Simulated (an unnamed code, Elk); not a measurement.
## ScCu by two all-electron programs

```xyz
2
Lattice="3.2560 0.0000 0.0000 0.0000 3.2560 0.0000 0.0000 0.0000 3.2560" Properties=species:S:1:pos:R:3 pbc="T T T"
Sc    1.6280    1.6280    1.6280
Cu    0.0000    0.0000    0.0000
```

Atom numbers follow the list: Sc1, Cu2.

The cell is COD entry 1523972, as deposited and not checked against the literature; nothing was relaxed.

All numbers are computed: DFT, PBE, all-electron LAPW, scalar-relativistic (unnamed code); DFT, PBE, all-electron APW+lo, Dirac cores, scalar-relativistic bands (Elk 11.2.3 with local patches).

For LAPW: a Γ-centred 11×11×11 k mesh, Fermi–Dirac smearing of 0.05 eV, basis error target 0.5 meV/atom, no spin polarisation. Elk uses a Γ-centred 9×9×9 k mesh, Fermi–Dirac smearing of 0.0816 eV, R·Kmax = 8 on the mean sphere radius, lmax = 10.

Levels are in eV from the Fermi level of each run, named by the unnamed code's filling and matched by band index.

**Question.** Give the gap or its absence and band levels at some symmetry points as each program finds them.

**Answer.** Gap: none: bands cross the Fermi level, a metal.
```csv
quantity,unnamed code,Elk,difference
"third level below zero at M (0.500, 0.500, 0.000)",-3.280,-3.218,+0.062
"highest filled level at M (0.500, 0.500, 0.000)",-1.781,-1.723,+0.058
"lowest empty level at M (0.500, 0.500, 0.000)",0.131,0.179,+0.048
"third empty level at M (0.500, 0.500, 0.000)",0.904,0.963,+0.059
"third level below zero at R (0.500, 0.500, 0.500)",-1.441,-1.387,+0.054
"lowest empty level at R (0.500, 0.500, 0.500)",3.086,3.138,+0.052
"third level below zero at X (0.000, 0.500, 0.000)",-3.064,-3.001,+0.063
"highest filled level at X (0.000, 0.500, 0.000)",-2.068,-2.010,+0.058
"lowest empty level at X (0.000, 0.500, 0.000)",0.305,0.363,+0.058
```

**Question.** How closely do the listed levels (all under 8 eV) agree, and where least?

**Answer.** On average within 57 meV; the largest difference is 63 meV, for the third level below zero at X (0.000, 0.500, 0.000). Mesh, smearing or basis can differ between the runs, so the differences give a measure of numerical error and don't rank the programs.

Wall time of the runs with 2 atoms in the input: unnamed code, 19 s on one thread (processor not recorded). The unnamed code was a development build.
